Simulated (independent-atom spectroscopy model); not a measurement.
**ScCuS₂: photoelectron survey**

Material: ScCuS₂, density 3.895 g/cm³ (from a cell in the Crystallography Open Database). Simulated survey. Each area is atoms × Dirac-Hartree-Slater cross section × dipole angular factor (unpolarised light) × TPP-2M mean free path, with flat transmission and tabulated elemental binding energies, so there are no chemical shifts. The TPP-2M gap parameter is set to 0, which shortens the paths if the solid is an insulator. At this photon energy non-dipole terms are ignored and TPP-2M is extrapolated. Listed are full shells bound by more than 14 eV, with kinetic energy above 150 eV and area above 1 % of the strongest (a doublet is listed only if both partners pass the cuts on binding and kinetic energy, and then whole if its stronger partner passes 1 %); Auger lines and the 2s levels of N, O and F are left out, and shallow levels are bands in real solids.

Conditions: photon energy 5414.7 eV, 45° between source and analyser.

```
binding energy (eV)  assignment  relative intensity
               28.3       Sc 3p                 1.2
               51.1       Sc 3s                 1.8
               75.1    Cu 3p3/2                 4.2
               77.3    Cu 3p1/2                 2.3
              122.5       Cu 3s                 5.3
              162.5     S 2p3/2                 2.8
              163.6     S 2p1/2                 1.5
              230.9        S 2s                10.1
              398.7    Sc 2p3/2                 6.3
              403.6    Sc 2p1/2                 3.3
              498.0       Sc 2s                12.7
              932.7    Cu 2p3/2                29.6
              952.3    Cu 2p1/2                15.9
             1096.7       Cu 2s                30.8
             2472.0        S 1s               100.0
             4492.0       Sc 1s                50.1
```
